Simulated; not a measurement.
## Does this entry for SiO2 lie near equilibrium?

The cell is a COD entry (perhaps calculated rather than measured).

```cif
data_SiO2
_symmetry_space_group_name_H-M 'P2_12_12_1'
_symmetry_Int_Tables_number 19
_cell_length_a 7.0900
_cell_length_b 7.2200
_cell_length_c 7.3000
_cell_angle_alpha 90.000
_cell_angle_beta 90.000
_cell_angle_gamma 90.000
loop_
_atom_site_label
_atom_site_type_symbol
_atom_site_symmetry_multiplicity
_atom_site_Wyckoff_symbol
_atom_site_fract_x
_atom_site_fract_y
_atom_site_fract_z
Si1 Si 4 a 0.4750 0.4730 0.4680
Si5 Si 4 a 0.7280 0.7410 0.7340
O9 O 4 a 0.6010 0.6250 0.5980
O13 O 4 a 0.0930 0.1150 0.6890
O17 O 4 a 0.1040 0.6850 0.0960
O21 O 4 a 0.6900 0.0800 0.1290
```

One atom of each set is listed.

Method: Kohn–Sham DFT, PBE, plane waves and PAW, scalar-relativistic, 420 eV cutoff, Γ-centred 3×3×3 k-points, Fermi–Dirac smearing 0.02 eV.

Problem. Do the atoms and the cell lie near the calculated equilibrium?

Solution. No. The largest force is 3.4 eV/Å, on atom 14 (O: 2 Si at 1.55–1.66 Å, angle 152°), and the pressure is 5.2 GPa. Such values can come from imprecise or misplaced coordinates, missing atoms or a wrong setting of the space group; the run alone doesn't tell which, and gradients calculated on this entry can't be taken for those of the compound at ambient conditions.

A run of the calculation behind this (24 atoms in its input) took 21 s on one thread of Intel Xeon 6975P-C (Granite Rapids). The command was `dft run input.yaml --threads 1 --pin off --max-ram 3072MiB --backend cpu --events-out ev --progress --plain --runs-dir out`. The host was shared with other jobs. The program was a development build.
